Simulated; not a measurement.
EuCd2P2

**What was measured.** From “Manipulating magnetism and transport properties of EuCd2P2 with a low carrier concentration”, 2024, arxiv:2406.05823, for a bulk crystal of EuCd2P2 at 298 K: lattice constant a 4.3248 ± 0.0002 Å; lattice constant c 7.1771 ± 0.0007 Å.

The computed numbers are results of PBE+U (U_eff = 6 eV on Eu 4f), scalar-relativistic (collinear spin) in a plane-wave PAW code at 420 eV, 6×6×4 k-mesh, Gaussian smearing of 0.05 eV. The datasets are the program's generated set soft_2.

```xyz
5
Lattice="4.3653 0.0000 0.0000 -2.1826 3.7805 0.0000 0.0000 0.0000 7.2118" Properties=species:S:1:pos:R:3 pbc="T T T"
Cd    2.1826    1.2602    2.6158
Cd    0.0000    2.5203    4.5959
Eu    0.0000    0.0000    0.0000
P     2.1826    1.2602    5.4187
P     0.0000    2.5203    1.7930
```

The chain of runs began from a structure of the Materials Project database, expanded in volume; all values here are this work's own. Such entries can be computed or ordered models and not known phases.

Magnetic state: ferromagnetic, site spin moments Eu 6.89 μB.

The cell above was scaled in volume, and shape and atoms were relaxed at each volume within its symmetry. Energies are counted from the cell above.

The cell is relaxed to zero pressure at this level.

```json
{"V (Å³/atom)": "22.49", "ΔE (meV/atom)": "13.5", "P (GPa)": "3.5", "gap on the mesh (eV)": "0.51", "largest moment (μB)": "6.87"}
{"V (Å³/atom)": "22.85", "ΔE (meV/atom)": "7.0", "P (GPa)": "2.4", "gap on the mesh (eV)": "0.48", "largest moment (μB)": "6.87"}
{"V (Å³/atom)": "23.33", "ΔE (meV/atom)": "1.7", "P (GPa)": "1.2", "gap on the mesh (eV)": "0.44", "largest moment (μB)": "6.88"}
{"V (Å³/atom)": "23.80", "ΔE (meV/atom)": "0.0", "P (GPa)": "0.0", "gap on the mesh (eV)": "0.39", "largest moment (μB)": "6.89"}
{"V (Å³/atom)": "24.28", "ΔE (meV/atom)": "1.5", "P (GPa)": "-1.0", "gap on the mesh (eV)": "0.34", "largest moment (μB)": "6.90"}
{"V (Å³/atom)": "24.76", "ΔE (meV/atom)": "6.0", "P (GPa)": "-2.0", "gap on the mesh (eV)": "0.30", "largest moment (μB)": "6.90"}
{"V (Å³/atom)": "25.47", "ΔE (meV/atom)": "17.5", "P (GPa)": "-3.2", "gap on the mesh (eV)": "0.23", "largest moment (μB)": "6.91"}
{"V (Å³/atom)": "26.18", "ΔE (meV/atom)": "33.9", "P (GPa)": "-4.2", "gap on the mesh (eV)": "0.16", "largest moment (μB)": "6.92"}
```

**Question.** What do the points give for the equilibrium volume, the bulk modulus and its pressure derivative (third-order Birch–Murnaghan)?

**Answer.** V0 = 23.80 Å³/atom, B0 = 54 GPa, B0′ = 4.3.

B0·V0 = 54.2 GPa × 23.80 Å³ = 8.06 eV/atom sets the scale: near the minimum ΔE ≈ ½ B0 V0 x², with x = V/V0 − 1, and a pressure of 0.5 GPa squeezes the volume by about 1 %. At the ends of the curve: x = −5.5 % predicts 12.2 meV/atom and the run gives 13.5; x = +10.0 % predicts 40.2 meV/atom and the run gives 33.9. The curve is steeper than the parabola on the compressed side and flatter on the expanded side: the bulk modulus rises with pressure.

**Against experiment.** Against the measured lattice constant a of EuCd2P2, 4.3248 Å (298 K; quoted in “Manipulating magnetism and transport properties of EuCd2P2 with a low carrier concentration”, 2024, arxiv:2406.05823), the calculated 4.365 Å is off by +0.9 %. Against the measured lattice constant c of EuCd2P2, 7.1771 Å (298 K; quoted in “Manipulating magnetism and transport properties of EuCd2P2 with a low carrier concentration”, 2024, arxiv:2406.05823), the calculated 7.212 Å is off by +0.5 %. The calculation is for a static lattice, without zero-point motion or thermal expansion.

These numbers lack spin–orbit coupling. The run wasn't fully tested for a lower electronic state. Site moments are of spin, integrated over atomic spheres. No antiparallel order was tried.

Time and hardware: 8 of the runs behind this (inputs of 5 atoms) took 22 to 36 s of wall time each (median 24 s), on 4 threads of Arm Neoverse V2. Launch command: `dft run input.yaml --threads 4 --pin off --max-ram 7168MiB --backend cpu --events-out ev --progress --plain --runs-dir out`. The hosts were shared with other jobs. The program was a development build.
